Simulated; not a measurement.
Runs of the program on TlCl. Symmetry: Pm-3m, No. 221, cubic system. Conventional cell: a = 3.834 Å, b = 3.834 Å, c = 3.834 Å, α = 90.00°, β = 90.00°, γ = 90.00°. Around Tl (site symmetry m-3m) lie 8 Cl at 3.32 Å. Around Cl (site symmetry m-3m) lie 8 Tl at 3.32 Å.

```tsv
task	level	potentials or basis	spin	cell	k mesh	cutoff (eV)	smearing	basis error allowed	gap on the mesh (eV)	pressure (GPa)	relaxed volume (Å³/atom)
relaxation of cell and atoms	RPBE+D4	all-electron LAPW, scalar-relativistic	off	relaxed	7 × 7 × 7	-	fermi-dirac 0.05 eV	0.001 eV/atom	2.81	0.0	(a)
single point	PBE	all-electron LAPW, scalar-relativistic	off	as given	7 × 7 × 7	146	gaussian 0.028 eV	0.001 eV/atom	2.54	1.3	-
phonons	PBEsol	all-electron LAPW, scalar-relativistic	off	as given	5 × 5 × 5	155	fermi-dirac 0.05 eV	0.001 eV/atom	2.80	-	-
single point	PBE	all-electron LAPW, scalar-relativistic	off	as given	5 × 5 × 5	123	fermi-dirac 0.03 eV	0.004 eV/atom	(b)	1.3	-
band structure	RPBE	all-electron LAPW, scalar-relativistic	off	as given	7 × 7 × 7	145	fermi-dirac 0.05 eV	0.001 eV/atom	-	(c)	-
band structure	LDA	all-electron LAPW, relativistic spinors	SOC, no magnetisation	as given	5 × 5 × 5	145	fermi-dirac 0.05 eV	0.001 eV/atom	-	-3.4	-
relaxation of cell and atoms	BLYP+D4	all-electron LAPW, scalar-relativistic	off	relaxed	7 × 7 × 7	-	fermi-dirac 0.05 eV	0.001 eV/atom	2.73	0.0	31.05
```

Estimate the missing entries.

(a) 31.02; (b) 2.91; (c) 3.5.

Caveats: spin-orbit coupling is left out, which as a rule narrows the gap of such compounds by several tenths of an eV (some runs); an odd mesh through Γ misses points on the zone boundary, where band edges often lie (some runs); the volume moved by +10 % from the deposited cell, more than functionals usually miss (some runs); spin-orbit coupling is left out, which moves the levels of the heavy elements (some runs).

A k mesh can miss the band edges, and rows without SOC leave out spin-orbit coupling on Tl.

The runs don't all hold the same shells in valence.

Wall times: PBE single point (2 runs, 2 atoms), 5.7 to 7.8 s each; RPBE band structure (2 atoms), 16 s; PBEsol phonon run, 24 s; LDA band structure with spin-orbit coupling (2 atoms), 57 s; RPBE+D4 cell relaxation (2 atoms), 61 s; BLYP+D4 cell relaxation (2 atoms), 66 s. They ran on one thread of Intel Xeon at 2.5 GHz (Skylake/Cascade Lake). Launch command: `dft run input.yaml --threads 1 --pin off --max-ram 3072MiB --backend cpu --events-out ev --progress --plain --runs-dir out`. The times give a sense of scale, and aren't a controlled comparison. The hosts were shared with other jobs. The program was a development build.
